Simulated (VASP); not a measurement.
## HgS under changes of volume

One of the cells (25.548 Å³/atom); the others are scaled copies at fixed shape and fractional positions:

```
Hg S
1.0
     0.00000    2.94523    2.94523
     2.94523    0.00000    2.94523
     2.94523    2.94523    0.00000
Hg S
1 1
Direct
  0.00000 0.00000 0.00000
  0.75000 0.75000 0.75000
```

Measurements of this composition are mostly on another form, of space group No. 152.

```yaml
Program: VASP 6.6.1
Functional: PBE
Potentials_or_basis: VASP PAW PBE potentials, release 64 (Hg, S)
Cutoff: 520 eV
k_mesh: 8 × 8 × 8
Occupations: fermi-dirac, width 0.05 eV
Spin: no spin polarisation
```

| volume (Å³/atom) | energy over the lowest point (meV/atom) | pressure (GPa) |
| --- | --- | --- |
| 23.544 | ? | ? |
| 24.045 | 64.14 | 7.8 |
| 24.546 | 42.24 | 6.1 |
| 25.548 | 13.01 | 3.2 |
| 26.049 | 4.71 | 2.0 |
| 26.550 | 0.00 | 0.9 |

Task: What does the run at 23.544 Å³/atom give?

Result: Energy over the lowest point 91.67 meV/atom; pressure 9.7 GPa.

Worked out: A Birch-Murnaghan fit of order 3 (a polynomial in V^(-2/3)) to the other rows has its minimum at 27.04 Å³/atom, just outside them, with B0 = V·E''(V) = 50 GPa and B' = 4.9. It gives 91.68 meV/atom at 23.544 Å³/atom, against the run's 91.67, and -dE/dV = 9.8 GPa, against 9.7.

Energies are extrapolated to zero smearing.

Time and hardware: 6 timed runs behind this (PBE equation of state; inputs of 2 atoms) took 17 to 22 s of wall time each (median 19 s), on one MPI rank of Intel Xeon Platinum 8488C (Sapphire Rapids). Launch command: `mpirun -np 1 vasp_std > vasp.out`. The hosts were shared, so the times are rough.
